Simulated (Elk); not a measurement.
## Nb: equation of state with PBEsol

**Measured values to compare with.**

“Pressure effects on the electronic structure and superconductivity of (TaNb)0.67(HfZrTi)0.33 high entropy alloy”, 2019, arxiv:1910.08312 quotes, for a bulk crystal of Nb: bulk modulus 169 GPa.

Nb:

```
CELL_PARAMETERS angstrom
-1.66395 1.66395 1.66395
1.66395 -1.66395 1.66395
1.66395 1.66395 -1.66395
ATOMIC_POSITIONS crystal
Nb 0.00000 0.00000 0.00000
```

```yaml
Program: Elk 11.2.3 (patched build)
Task: equation of state
Functional: PBEsol
Potentials_or_basis: APW+lo converged
rgkmax: 10
k_mesh: 11 × 11 × 11
Occupations: fermi-dirac, width 0.05 eV
Spin: no spin polarisation
```

```
Equilibrium volume                      : 17.59 Å³/atom
Bulk modulus                            : 181 GPa
Pressure derivative of the bulk modulus : 3.3
```

Energy against volume, from the lowest point:
| volume (Å³/atom) | energy (meV/atom) |
| --- | --- |
| 17.322 | 2.10 |
| 17.691 | 0.00 |
| 18.060 | 6.39 |
| 18.428 | 20.60 |
| 18.797 | 41.95 |
| 19.165 | 69.84 |
| 19.534 | 103.62 |

All runs of the series together: 110 s on 2 threads of Arm Neoverse V1 (shared host).

A measured bulk modulus of Nb is 169 GPa (quoted in “Pressure effects on the electronic structure and superconductivity of (TaNb)0.67(HfZrTi)0.33 high entropy alloy”, 2019, arxiv:1910.08312); the calculated 181 GPa misses it by +7.3 %. The fit is for a static lattice scaled at fixed shape and fixed fractional positions.
